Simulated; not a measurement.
PtAu:

```
Au Pt
1.0
     2.79914    0.00000    0.00000
    -1.39957    2.42412    0.00000
     0.00000    0.00000    4.83734
Au Pt
1 1
Cartesian
  0.0000 0.0000 2.4187
  1.3996 0.8080 0.0000
```

The cell comes from a database or a generator and needn't be the stable form of this composition.

Base run:

* Program: an electronic-structure code
* Functional: PBEsol
* Potentials or basis: all-electron LAPW, scalar-relativistic
* Cutoff: 266 eV (chosen from the basis error)
* Basis error allowed: 0.001 eV/atom
* k mesh: 11 × 11 × 6
* Occupations: fermi-dirac, width 0.05 eV
* Spin: no spin polarisation

Its results: pressure -5.1 GPa.

The run is repeated on the same cell with these changes: functional from PBEsol to LDA. What comes out?

Pressure -9.9 GPa.

LDA binds more tightly than PBEsol, so the same cell stands under less pressure.

Wall time of the runs with 2 atoms in the input: LDA band structure, 2.4 min; PBEsol band structure, 2.4 min. They ran on one thread of Arm Neoverse N1. Each time covers all that its run computed. The hosts were shared, so the times are rough. The program was a development build.
